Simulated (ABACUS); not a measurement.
Input of an ABACUS 3.10.1 run:

The input INPUT:

```
INPUT_PARAMETERS
suffix              PtS
calculation         scf
basis_type          pw
pseudo_dir          ./
symmetry            1
dft_functional      pbe
ecutwfc             84
pseudo_rcut         10
nspin               1
nbands              29
ks_solver           dav
smearing_method     fd
smearing_sigma      0.00367493
scf_thr             1e-08
scf_nmax            100
mixing_type         broyden
mixing_beta         0.7
cal_force           1
cal_stress          1
kpar                4
```

The input STRU:

```
ATOMIC_SPECIES
Pt 195.0840 Pt.upf
S 32.0600 S.upf

LATTICE_CONSTANT
1.8897261246

LATTICE_VECTORS
3.4944617300 0.0000000000 0.0000000000
0.0000000000 3.4944617300 0.0000000000
0.0000000000 0.0000000000 6.1162938900

ATOMIC_POSITIONS
Direct

Pt
0.0
2
0.0000000000 0.5000000000 0.0000000000 1 1 1
0.5000000000 0.0000000000 0.5000000000 1 1 1

S
0.0
2
0.0000000000 0.0000000000 0.2500000000 1 1 1
0.0000000000 0.0000000000 0.7500000000 1 1 1
```

File KPT:

```
K_POINTS
0
Gamma
8 8 5 0 0 0
```

Potentials or basis: PseudoDojo NC SR 0.4.1 PBE standard, plane waves.

Launch:

```sh
$ OMP_NUM_THREADS=1 mpirun -np 4 abacus > log
```

Q: Predict the band gap on the k mesh.

A: 0.46 eV, direct.

Q: What does it give for the pressure?

A: 2.4 GPa.

Stress tensor (GPa, compression positive):
```
2.49 0.00 0.00
0.00 2.49 0.00
0.00 0.00 2.21
```

Caveat: spin-orbit coupling is left out, which moves the levels of the heavy elements; an odd mesh through Γ misses points on the zone boundary, where band edges often lie.

Cost: the PBE single point behind this (4 atoms in its input) needed 23 s (wall time) on 4 MPI ranks of AMD EPYC 9R45 (Zen 5). The host was shared, so the time is rough.
